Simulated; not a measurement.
# PbS (Cmcm): settings compared

Aim: see how the results for PbS move with the level of theory and the settings. Levels: PBE, LDA. Tasks: band structure.

Everything below comes from runs of the program. Logs are shortened: lines on timing, memory, paths and dates and some standing lists are left out, and cuts for length are marked.

## Step 1: The structure

It takes space group Cmcm (No. 63, orthorhombic). The conventional cell has a = 4.160 Å, b = 11.983 Å, c = 4.279 Å, α = 90.00°, β = 90.00°, γ = 90.00°. Pb (site symmetry m2m) is surrounded by 5 S at 2.69 to 2.99 Å. Around S (site symmetry m2m) lie 5 Pb at 2.69 to 2.99 Å.

Measurements of this composition are mostly on another form, of space group No. 225.

## Step 2: Band structure, PBE, spin-orbit coupling, no magnetisation

Contents of input.yaml:

```yaml
crystal:
  lattice:
    - [2.079952695, -5.991296865, 0.0]
    - [2.079952695, 5.991296865, 0.0]
    - [0.0, 0.0, 4.27932094]
  atoms:
    - { symbol: Pb, position: [0.13056335, 0.86943665, 0.25] }
    - { symbol: Pb, position: [0.86943665, 0.13056335, 0.75] }
    - { symbol: S, position: [0.35479709, 0.64520291, 0.25] }
    - { symbol: S, position: [0.64520291, 0.35479709, 0.75] }
hamiltonian:
  xc: pbe
  pseudopotentials: { kind: paw_fr }
magnetization:
  noncollinear: true
  spin_orbit: true
kpoints:
  mp_grid: { grid: [5, 5, 5] }
  band_path:
    path:
      - [[0.0, 0.0, 0.0], [0.2801304242, 0.2801304242, 0.0], [0.0, 0.5, 0.0], [0.0, 0.5, 0.5], [0.2801304242, 0.2801304242, 0.5], [0.0, 0.0, 0.5], [0.0, 0.0, 0.0], [-0.5, 0.5, 0.0], [-0.2801304242, 0.7198695758, 0.0], [-0.2801304242, 0.7198695758, 0.5], [-0.5, 0.5, 0.5], [-0.5, 0.5, 0.0]]
      - [[0.0, 0.0, 0.5], [-0.5, 0.5, 0.5]]
    npoints: 14
scf:
  occupations: { method: fermi_dirac, width: 0.05 }
  n_extra_bands: 10
output:
  forces: true
  stress: true
  eigenvalues: true
  fatbands: true
```

Potentials or basis: built-in PAW.

Started as:

```
$ dft run input.yaml --threads 2 --pin off --max-ram 5632MiB --backend cpu --events-out ev --progress --plain --runs-dir out
```

The log of the run:

```text
Warning: RAYON_NUM_THREADS=2 ignored (pool sized by the plan → 2); use --threads N
scf.n_extra_bands = 10 over 40 filled bands (N_el = 40.0): the run solves 50 bands
Engine: dft, x86_64-unknown-linux-gnu
Pseudopotentials: kind: paw_fr
Pseudopotential: Pb, paw_fr, valence charge 14, recommended cutoff 420 eV (normal), Pb.paw#standard-fr
Pseudopotential: S, paw_fr, valence charge 6, recommended cutoff 420 eV (normal), S.paw#standard-fr
Functional definition: PBE
  parameter kappa = 0.804
  parameter beta = 0.06672455060314922
  exchange = pbe_x(kappa = kappa, mu = beta*pi^2/3)
  correlation = pbe_c(beta = beta)
non-collinear run that drives no moment, with spin-orbit: no starting moment large enough to seed its density (crystal.atoms[].spin), no starting occupations that ask for one, no magnetisation constraint and no magnetic field, so the semilocal B_xc is pinned to zero
Crystal: 4 atoms, lattice volume = 106.654 Å³
Basis set: ecut = 420 eV, 2077 PW (Γ), exchange–correlation on 90×90×60 points (8 copies of the dense FFT grid, shifted against one another)
Bands: 50, of which v1, the nominal top of the filled ones, is band 40 counted from 1 (39 counted from 0)
Symmetry: 8 space group operations + 8 with time reversal
Magnetic group: BNS 63.458 (UNI 556), of the structure as read, at distance tolerance 4.7e-5 Å
k-points: 27 of 125
Projection manifold: j_resolved (fully-relativistic pseudo-atomic orbitals)
Non-local potential: Pb, projectors of the file, l = 0: 2, l = 1: 4, l = 2: 4, l = 3: 4
Non-local potential: S, projectors of the file, l = 0: 2, l = 1: 4, l = 2: 4
PAW form: soft (Blöchl's): semilocal exchange-correlation on the pseudo side does not see the compensation charge
PAW one-centre angular grid: Pb, 590 points (default); XC on 96 Gauss nodes
PAW one-centre angular grid: S, 110 points (default); XC on 64 Gauss nodes
Initial density: superposition of atomic densities (chi_scale 0.1, normalization cell, long waves kept (reshape's long-wave potential 0.01 eV rms))
Initial wavefunctions: pseudopotential atomic-orbital guess
Functional: x = pbe(κ = 0.804, μ = 0.2195149727645171), c = pbe(β = 0.06672455060314922)
SCF iter   1: F=—  HF=-25696.482197 eV  |F-HF|=—  |Δ(HF+E_count)|=         —  Δρ=2.99e-2  dr2=2.03e0  dr2_m=0.00e0 (ungated)  ethr=3.10e-3  |M|=0.00e0 ∫|m|=0.00e0 μB  |m|>n=0.0e0 m-floor=0.0e0 τ_xc=0.0e0  β_m=0.30  ⟨swp⟩=9.0  Hψ=3546  notcnv=0  defer=4
preconditioner: auto → Resta (q_TF=auto, 2.317 Å⁻¹)  ε∞=3.6  [insulator: Δε(μ)=1.331 eV  Ē_g=13.986 eV  σ=0.050 eV  W_gap=1.00  n_scr=26 (ndim 8)  ℏωp=22.7 eV  f_vac=0.000  D(μ)=0.00/eV (n_scr^D=0)  ε∞_Penn≈3.6]
spin=Noncollinear: Resta preconditioning applied to the charge; magnetization (m_x, m_y, m_z) channels mix plain (no charge-response kernel on spin).
SCF iter   2: F=—  HF=-25696.091412 eV  |F-HF|=—  |Δ(HF+E_count)|=   3.91e-1  Δρ=1.79e-2  dr2=6.49e-1  dr2_m=0.00e0 (ungated)  ethr=3.10e-3  |M|=0.00e0 ∫|m|=0.00e0 μB  |m|>n=0.0e0 m-floor=0.0e0 τ_xc=0.0e0  β_m=0.49  ⟨swp⟩=2.0  Hψ=863  notcnv=0  defer=96
SCF iter   3: F=—  HF=-25695.956287 eV  |F-HF|=—  |Δ(HF+E_count)|=   1.35e-1  Δρ=5.94e-3  dr2=2.66e-2  dr2_m=0.00e0 (ungated)  ethr=1.62e-3  |M|=0.00e0 ∫|m|=0.00e0 μB  |m|>n=0.0e0 m-floor=0.0e0 τ_xc=0.0e0  β_m=0.74  ⟨swp⟩=2.9  Hψ=934  notcnv=0  defer=98
SCF iter   4: F=—  HF=-25695.964687 eV  |F-HF|=—  |Δ(HF+E_count)|=   8.40e-3  Δρ=8.83e-4  dr2=1.32e-3  dr2_m=0.00e0 (ungated)  ethr=6.66e-5  |M|=0.00e0 ∫|m|=0.00e0 μB  |m|>n=0.0e0 m-floor=0.0e0 τ_xc=0.0e0  β_m=0.81  ⟨swp⟩=2.3  Hψ=1205  notcnv=0  defer=98
SCF iter   5: F=—  HF=-25695.964957 eV  |F-HF|=—  |Δ(HF+E_count)|=   2.70e-4  Δρ=2.19e-4  dr2=5.04e-5  dr2_m=0.00e0 (ungated)  ethr=3.29e-6  |M|=0.00e0 ∫|m|=0.00e0 μB  |m|>n=0.0e0 m-floor=0.0e0 τ_xc=0.0e0  β_m=0.85  ⟨swp⟩=3.0  Hψ=1210  notcnv=0  defer=98
SCF iter   6: F=—  HF=-25695.965037 eV  |F-HF|=—  |Δ(HF+E_count)|=   7.95e-5  Δρ=6.57e-5  dr2=5.17e-6  dr2_m=0.00e0 (ungated)  ethr=1.26e-7  |M|=0.00e0 ∫|m|=0.00e0 μB  |m|>n=0.0e0 m-floor=0.0e0 τ_xc=0.0e0  β_m=0.93  ⟨swp⟩=2.5  Hψ=1036  notcnv=0  defer=98
SCF iter   7: F=—  HF=-25695.965045 eV  |F-HF|=—  |Δ(HF+E_count)|=   8.10e-6  Δρ=1.27e-5  dr2=2.47e-7  dr2_m=0.00e0 (ungated)  ethr=1.29e-8  |M|=0.00e0 ∫|m|=0.00e0 μB  |m|>n=0.0e0 m-floor=0.0e0 τ_xc=0.0e0  β_m=0.96  ⟨swp⟩=2.1  Hψ=927  notcnv=0  defer=98
SCF iter   8: F=-25695.965045 eV  HF=-25695.965045 eV  |F-HF|=7.39e-10  |Δ(HF+E_count)|=   2.14e-7  Δρ=3.58e-6  dr2=2.00e-8  dr2_m=0.00e0 (ungated)  ethr=2.50e-10  |M|=0.00e0 ∫|m|=0.00e0 μB  |m|>n=0.0e0 m-floor=0.0e0 τ_xc=0.0e0  ⟨swp⟩=12.7  Hψ=3289  notcnv=0
SCF 1 converged in 8 iterations: F = -25695.965045 eV  dr2 = 2.00e-8
NSCF: frozen V_eff on 170 k-points
SCF converged after 8 iterations
Magnetization: |M| = 0.0000 μB,  M = (+0.0000, +0.0000, +0.0000) μB
Absolute magnetization: 0.0000 μB (∫|m|)
  site 0: m = (+0.0000, +0.0000, +0.0000) μB, |m| = 0.0000 μB  (R = 1.11 Å)
  site 1: m = (+0.0000, +0.0000, +0.0000) μB, |m| = 0.0000 μB  (R = 1.11 Å)
  site 2: m = (+0.0000, +0.0000, +0.0000) μB, |m| = 0.0000 μB  (R = 1.11 Å)
  site 3: m = (+0.0000, +0.0000, +0.0000) μB, |m| = 0.0000 μB  (R = 1.11 Å)
Free energy (F): -25695.965045 eV
Harris-Foulkes:  -25695.965045 eV  (|F-HF|=7.39e-10)
Internal energy: -25695.965038 eV  (E = F + TS)
E sigma→0 (E₀):  -25695.965042 eV
Entropy (-TS):   -0.000007 eV (-0.002 meV/atom)
Fermi energy:    7.943606 eV
--- Per-component energies (eV) ---
  E_band       = -122.557941
  E_kinetic    = 788.574533
  E_local      = -2525.213575  (includes V_loc(G=0)·N_el)
  E_nonlocal   = 758.589904
  E_hartree    = 985.352603
  E_xc         = -635.982255
  E_vxc        = -439.904808  (∫ρ·V_xc dr)
  E_paw        = -22088.040723  (= ΣΔE_a)
  E_vpaw       = -675.306232  (= ΣTr[D̂ρ^β])
  E_aug_tail   = 0.000095  (compensation charges beyond the density's cutoff)
  E_ewald      = -2979.245620
  E_smearing   = -0.000007  (= −TS)
  E_closure    = 0.000000  (closes the sum)
  Σ components = -25695.965045   (vs F -25695.965045, Δ=0.00e0)
--- Forces (eV/Å), atoms counted from 1 ---
  atom   1  Pb     0.00000000     0.01838762     0.00000000
  atom   2  Pb     0.00000000    -0.01838762     0.00000000
  atom   3  S      0.00000000    -0.02098807     0.00000000
  atom   4  S      0.00000000     0.02098807     0.00000000
  max |Σ_I F_I| component: 3.47e-18 eV/Å
--- Stress (GPa, compression-positive) ---
        1.025554       0.000000       0.000000
        0.000000       0.803377       0.000000
        0.000000       0.000000       0.817486
  P = ⅓ Tr σ = 0.8821 GPa (8.821 kbar)
--- Band table (eV; the first three rows and the last of 27) ---
  k-point 0: bands = ["-10.1776", "-10.1776", "-10.1774", "-10.1774", "-10.1752", "-10.1752", "-10.1682", "-10.1682", "-7.7076", "-7.7076", "-7.6328", "-7.6328", "-7.6177", "-7.6177", "-7.6163", "-7.6163", "-7.5916", "-7.5916", "-7.5455", "-7.5455", "-5.5237", "-5.5237", "-3.7421", "-3.7421", "0.7679", "0.7679", "1.6818", "1.6818", "3.1941", "3.1941", "4.4622", "4.4622", "5.0860", "5.0860", "5.6657", "5.6657", "5.9963", "5.9963", "6.9370", "6.9370", "11.2794", "11.2794", "11.6819", "11.6819", "12.2857", "12.2857", "12.8834", "12.8834", "13.3073", "13.3073"]
  k-point 1: bands = ["-10.1767", "-10.1767", "-10.1760", "-10.1760", "-10.1726", "-10.1726", "-10.1676", "-10.1676", "-7.6929", "-7.6929", "-7.6366", "-7.6366", "-7.6157", "-7.6157", "-7.6095", "-7.6095", "-7.5896", "-7.5896", "-7.5554", "-7.5554", "-5.3041", "-5.3041", "-3.7699", "-3.7699", "0.2318", "0.2318", "1.1500", "1.1500", "3.4421", "3.4421", "5.0048", "5.0048", "5.3808", "5.3808", "5.9560", "5.9560", "6.4304", "6.4304", "6.7393", "6.7393", "10.3754", "10.3754", "10.9855", "10.9855", "11.9086", "11.9086", "12.1043", "12.1043", "12.7066", "12.7066"]
  k-point 2: bands = ["-10.1763", "-10.1763", "-10.1755", "-10.1755", "-10.1672", "-10.1672", "-10.1655", "-10.1655", "-7.6647", "-7.6647", "-7.6461", "-7.6461", "-7.6104", "-7.6104", "-7.5982", "-7.5982", "-7.5883", "-7.5883", "-7.5734", "-7.5734", "-4.7162", "-4.7162", "-4.0605", "-4.0605", "-0.2376", "-0.2376", "0.2090", "0.2090", "4.1868", "4.1868", "5.1182", "5.1182", "6.0179", "6.0179", "6.3841", "6.3841", "6.9244", "6.9244", "7.3156", "7.3156", "9.0270", "9.0270", "9.4302", "9.4302", "10.4531", "10.4531", "10.7769", "10.7769", "12.4912", "12.4912"]
  k-point 26: bands = ["-10.1829", "-10.1829", "-10.1792", "-10.1792", "-10.1625", "-10.1625", "-10.1576", "-10.1576", "-7.6681", "-7.6681", "-7.6407", "-7.6407", "-7.6073", "-7.6073", "-7.6037", "-7.6037", "-7.5788", "-7.5788", "-7.5700", "-7.5700", "-4.5994", "-4.5994", "-4.1164", "-4.1164", "-0.6416", "-0.6416", "-0.0815", "-0.0815", "5.5637", "5.5637", "5.8622", "5.8622", "6.1157", "6.1157", "6.4348", "6.4348", "6.6300", "6.6300", "7.4586", "7.4586", "8.4724", "8.4724", "9.4751", "9.4751", "10.3824", "10.3824", "10.6853", "10.6853", "11.4203", "11.4203"]
```

It took 2.1 min on 2 threads of Intel Xeon at 2.70GHz, shared host; peak memory 1.1 GiB.

Results:

```
Free energy             : -25695.9650 eV
Pressure                : 0.9 GPa
Largest force           : 0.021 eV/Å
Band gap on the k mesh  : 0.95 eV, indirect (least direct gap 1.01 eV)
Band gap along the path : 0.84 eV, direct
```

Forces in eV/Å, atoms in the order of the input:
```
Pb   0.000  0.018  0.000
Pb   0.000 -0.018  0.000
S    0.000 -0.021  0.000
S    0.000  0.021  0.000
```

Stress tensor (GPa, compression positive):
```
1.03 0.00 0.00
0.00 0.80 0.00
0.00 0.00 0.82
```

Levels at the corners of the path, in eV from the valence-band top:
| point | band 36 | band 37 | band 38 | band 39 | band 40 | band 41 | band 42 | band 43 | band 44 | band 45 |
| --- | --- | --- | --- | --- | --- | --- | --- | --- | --- | --- |
| Γ | -1.83 | -1.50 | -1.50 | -0.55 | -0.55 | 3.79 | 3.79 | 4.19 | 4.19 | 4.79 |
| X | -1.29 | -0.75 | -0.75 | -0.27 | -0.27 | 0.96 | 0.96 | 1.86 | 1.86 | 2.29 |
| S | -1.24 | -0.42 | -0.42 | -0.40 | -0.40 | 1.32 | 1.32 | 1.42 | 1.42 | 2.50 |
| R | -3.17 | -1.50 | -1.50 | -1.50 | -1.50 | 3.20 | 3.20 | 3.20 | 3.20 | 5.12 |
| A | -2.80 | -1.52 | -1.52 | -1.51 | -1.51 | 2.85 | 2.85 | 3.21 | 3.21 | 5.19 |
| Z | -1.18 | -0.16 | -0.16 | -0.16 | -0.16 | 1.42 | 1.42 | 1.42 | 1.42 | 2.88 |
| Γ | -1.83 | -1.50 | -1.50 | -0.55 | -0.55 | 3.79 | 3.79 | 4.19 | 4.19 | 4.79 |
| Y | -1.96 | -1.38 | -1.38 | -0.52 | -0.52 | 0.95 | 0.95 | 4.17 | 4.17 | 4.48 |
| X1 | -1.29 | -0.75 | -0.75 | -0.27 | -0.27 | 0.96 | 0.96 | 1.86 | 1.86 | 2.29 |
| A1 | -2.80 | -1.52 | -1.52 | -1.51 | -1.51 | 2.85 | 2.85 | 3.21 | 3.21 | 5.19 |
| T | -1.26 | -0.55 | -0.55 | -0.55 | -0.55 | 1.43 | 1.43 | 1.43 | 1.43 | 2.88 |
| Y | -1.96 | -1.38 | -1.38 | -0.52 | -0.52 | 0.95 | 0.95 | 4.17 | 4.17 | 4.48 |
| Z | -1.18 | -0.16 | -0.16 | -0.16 | -0.16 | 1.42 | 1.42 | 1.42 | 1.42 | 2.88 |
| T | -1.26 | -0.55 | -0.55 | -0.55 | -0.55 | 1.43 | 1.43 | 1.43 | 1.43 | 2.88 |

Caveat: the k mesh misses the band edges, so the gap on the mesh is wider than the one along the path.

[end of part 1 of 2]
